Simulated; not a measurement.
**AlGaN2 under pressure**

All numbers below come from an electronic-structure code, DFT LDA, scalar-relativistic, plane waves, PAW. (420 eV cutoff, 12×12×6 k-mesh, Gaussian smearing of 0.02 eV, no spin polarisation)

The relaxed crystal:

```
Al Ga N
1.0
     3.11940    0.00000    0.00000
    -1.55970    2.70148    0.00000
     0.00000    0.00000    5.05209
Al Ga N
1 1 2
Direct
  0.00000 0.00000 0.99952
  0.66667 0.33333 0.49720
  0.66667 0.33333 0.11284
  0.00000 0.00000 0.62684
```

Cell and atoms are relaxed at each pressure within the symmetry of the start, at zero temperature, so transitions that lower the symmetry aren't seen. The k-mesh given is that at zero pressure and may differ at others. a, b and c are the lengths of the cell vectors above. Gaps are Kohn–Sham gaps over the whole zone.

```csv
P (GPa),V (Å³/atom),V/V0,a (Å),b (Å),c (Å)
-3,10.81,1.015,3.135,3.135,5.079
0,10.64,1.000,3.119,3.119,5.052
3,10.49,0.986,3.105,3.105,5.028
8,10.27,0.965,3.082,3.082,4.990
15,9.99,0.938,3.055,3.055,4.943
30,9.49,0.892,3.005,3.005,4.856
60,8.76,0.823,2.928,2.928,4.719
```

Task: What bulk modulus and pressure derivative fit these points?

Result: A third-order Birch–Murnaghan fit gives B0 = 208 GPa and B0' = 4.0.

Task: Which cell vector or vectors give way most up to 60 GPa?

Result: c: the changes are a -6.1 %, b -6.1 %, c -6.6 %.

Task: What does pressure do to the gap?

Result: The gaps are 2.97 eV at -3 GPa, 3.09 eV at 0 GPa, 3.19 eV at 3 GPa, 3.35 eV at 8 GPa, 3.56 eV at 15 GPa, 3.94 eV at 30 GPa, 4.55 eV at 60 GPa.

Timing: 13 of the runs behind this (inputs of 4 atoms) took 5 to 27 s of wall time each (median 12 s), on one thread of Intel Xeon 6975P-C (Granite Rapids). Of these: LDA cell relaxation, 27 s. Launch command of the longest: `dft run input.yaml --threads 1 --pin off --max-ram 3072MiB --backend cpu --events-out ev --progress --plain --runs-dir out`. The hosts were shared with other jobs. The program was a development build.
